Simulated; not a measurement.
The system is LaCo2P2.

```
La Co P
1.0
    -1.90019    1.90019    5.50705
     1.90019   -1.90019    5.50705
     1.90019    1.90019   -5.50705
La Co P
1 2 2
Direct
  0.00000 0.00000 0.00000
  0.25000 0.75000 0.50000
  0.75000 0.25000 0.50000
  0.64965 0.64965 0.00000
  0.35035 0.35035 0.00000
```

The cell is a database's computed one.

```yaml
Program: an electronic-structure code
Task: relaxation of cell and atoms
Functional: PBEsol
Potentials_or_basis: built-in PAW
Cutoff: "420 eV (not typed: the program's choice for these potentials)"
k_mesh: 10 × 10 × 10
Occupations: fermi-dirac, width 0.05 eV
Spin: collinear spin, ferromagnetic start
Starting_moments: "[0.0, 2.0, 2.0, 0.0, 0.0] μB"
```

At the start: volume 15.91 Å³/atom.

Where does the relaxation end?

It ends after 9 steps and the volume is 15.39 Å³/atom (-3.3 %); space group I4/mmm (No. 139, to 0.05 Å); moment 0.62 μB per cell.

The path:
```
step  energy change (eV)  largest force (eV/Å)  volume (Å³)
   1              0.0000                0.2948        79.54
   2             -0.0170                0.2429        74.72
   3             -0.0454                0.0117        76.92
   4             -0.0472                0.0046        76.95
   5             -0.0517                0.0158        76.95
   6             -0.0519                0.0020        76.93
   7             -0.0520                0.0033        76.88
   8             -0.0520                0.0016        76.93
   9             -0.0514                0.0017        76.93
```

Final structure:
```
La Co P
1.0
    -1.85078    1.85078    5.61454
     1.85078   -1.85078    5.61454
     1.85078    1.85078   -5.61454
La Co P
1 2 2
Direct
  0.00000 0.00000 0.00000
  0.25000 0.75000 0.50000
  0.75000 0.25000 0.50000
  0.64601 0.64601 0.00000
  0.35399 0.35399 0.00000
```

Caveat: the plane-wave basis is chosen anew once the cell has moved, so the energies of steps on either side of that aren't comparable; the PAW data sets come from PBE, with cores solved anew for the run's functional, which leaves a small shift of forces and pressure.

Timing: a run of the PBEsol cell relaxation behind this (5 atoms in its input) needed 7.6 min of wall time on one thread of Intel Xeon at 2.3 GHz, with a peak memory of 0.77 GiB. Command: `dft run input.yaml --threads 1 --pin off --max-ram 3584MiB --backend cpu --events-out ev --progress --plain --runs-dir out`. The host was shared, so the time is rough. The program was a development build.
